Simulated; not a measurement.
Crystal: Yb.

```
CELL_PARAMETERS angstrom
3.87990 0.00000 0.00000
-1.93995 3.36009 0.00000
0.00000 0.00000 6.38590
ATOMIC_POSITIONS crystal
Yb 0.66667 0.33333 0.75000
Yb 0.33333 0.66667 0.25000
```

This isn't the form of Yb at room conditions, which is fcc.

Base run:

| Quantity | Value |
| --- | --- |
| Program | unnamed code |
| Functional | PBEsol |
| Potentials or basis | all-electron LAPW, non-relativistic |
| Cutoff | 125 eV |
| Density cutoff | 499 eV |
| Basis error allowed | 0.001 eV/atom |
| k mesh | 8 × 8 × 4 |
| Occupations | fermi-dirac, width 0.05 eV |
| Spin | collinear spin, ferromagnetic start |
| Starting moments | [1.0, 1.0] μB |

Its results: pressure 1.2 GPa; net moment 0.00 μB per cell.

Q: After a change of settings the same cell gave: pressure -3.3 GPa; net moment 0.00 μB per cell. Which change was it?
A. functional from PBEsol to LDA; potentials or basis from all-electron LAPW, non-relativistic to all-electron LAPW, scalar-relativistic
B. potentials or basis from all-electron LAPW, non-relativistic to all-electron LAPW, inner shells corrected to Dirac's equation
C. functional from PBEsol to r2SCAN; potentials or basis from all-electron LAPW, non-relativistic to all-electron LAPW, scalar-relativistic
D. potentials or basis from all-electron LAPW, non-relativistic to all-electron LAPW, scalar-relativistic; hubbard terms from none to Yb f U = 4 eV

A: B.

Caveats: an open f shell can end in a state above the lowest; relativity is left out, which matters for the heavier elements (some runs).

Not every run made on this cell is shown here.

Time and hardware: 10 timed runs behind this (inputs of 2 atoms) took 35 s to 5.9 min of wall time each (median 57 s), on 2 threads of AMD EPYC (Zen 3) or Arm Neoverse V1. For example: LDA band structure, 37 s; PBEsol band structure (5 runs), 35 to 58 s each; r2SCAN band structure, 5.6 min. Each time covers all that its run computed. The hosts were shared, and the program was a development build.
